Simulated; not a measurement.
## TiGa: convergence with ecutrho ratio

Input of the first run (ecutrho ratio 4); the others differ in this setting and in those tied to it:

File input.yaml:

```yaml
crystal:
  lattice:
    - [2.7959607906, 0.0, 0.0]
    - [0.0, 2.7959607906, 0.0]
    - [0.0, 0.0, 3.95288802]
  atoms:
    - { symbol: Ga, position: [0.0, 0.0, 0.0] }
    - { symbol: Ti, position: [0.5, 0.5, 0.5] }
hamiltonian:
  xc: lda
  pseudopotentials: { kind: paw_fr }
magnetization:
  noncollinear: true
  spin_orbit: true
kpoints:
  mp_grid: { grid: [8, 8, 6] }
scf:
  occupations: { method: gaussian, width: 0.1 }
output:
  forces: true
  stress: true
  eigenvalues: true
basis:
  ecutrho_ratio: 4
```

Potentials or basis: built-in PAW.

The run is started by

```console
$ dft run input.yaml --threads 2 --pin off --max-ram 5632MiB --backend cpu --events-out ev --progress --plain --runs-dir out
```

The cell comes from a database or a generator and needn't be the stable form of this composition.

Hardware: 2 threads of Intel(R) Xeon(R) Processor @ 2.50GHz (Skylake/Cascade Lake) (shared host).

| ecutrho ratio | energy less the tightest run, at zero smearing (meV/atom) | SCF cycles | CPU time (s) | peak memory (GiB) |
| --- | --- | --- | --- | --- |
| 4 | 0.00 | 8 | 18 | 0.51 |
| 5 | 0.00 | 8 | 19 | 0.53 |
| 6 | 0.00 | 8 | 19 | 0.53 |
| 8 | 0.00 | 8 | 19 | 0.54 |
| 10 | 0.00 | 8 | 20 | 0.56 |
| 12 | 0.00 | 8 | 20 | 0.58 |

Against the tightest run, the energy stays within 1 meV/atom from 4 on. The tightest run that finished is the yardstick and may itself not be fully converged.
